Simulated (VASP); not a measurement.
# Ba2N under changes of volume

One of the cells (35.729 Å³/atom); the others are scaled copies at fixed shape and fractional positions:

```
Ba N
1.0
     2.02784    1.17077    7.52450
    -2.02784    1.17077    7.52450
     0.00000   -2.34155    7.52450
Ba N
2 1
Cartesian
  0.0000 0.0000 16.5583
  0.0000 0.0000 6.0152
  0.0000 0.0000 0.0000
```

```yaml
Program: VASP 6.6.1
Functional: PBE
Potentials_or_basis: VASP PAW PBE potentials, release 64 (Ba_sv, N)
Cutoff: 520 eV
k_mesh: 8 × 8 × 8
Occupations: fermi-dirac, width 0.05 eV
Spin: no spin polarisation
```

| volume (Å³/atom) | energy over the lowest point (meV/atom) | pressure (GPa) | largest force (eV/Å) |
| --- | --- | --- | --- |
| 32.926 | 27.62 | 3.1 | 0.438 |
| 33.627 | 15.78 | 2.3 | 0.303 |
| 34.327 | 7.42 | 1.5 | 0.176 |
| 35.729 | 0.00 | 0.1 | 0.051 |
| 36.429 | 0.41 | -0.4 | 0.154 |
| 37.130 | ? | ? | ? |

Problem. What does the run at 37.130 Å³/atom give?

Solution. Energy over the lowest point 3.25 meV/atom; pressure -1.0 GPa; largest force 0.251 eV/Å.

Worked out: A Birch-Murnaghan fit of order 3 (a polynomial in V^(-2/3)) to the other rows has its minimum at 35.96 Å³/atom with B0 = V·E''(V) = 30 GPa and B' = 3.5 at fixed shape and positions, which overstates the stiffness. It gives 3.27 meV/atom at 37.130 Å³/atom, against the run's 3.25, and -dE/dV = -0.9 GPa, against -1.0.

Energies are extrapolated to zero smearing.

Time and hardware: 6 timed runs behind this (PBE equation of state; inputs of 3 atoms) took 5.3 to 8.8 min of wall time each (median 7.3 min), on one MPI rank of Intel Xeon Platinum 8559C (Emerald Rapids). Launch command: `mpirun -np 1 vasp_std > vasp.out`. The hosts were shared with other jobs.
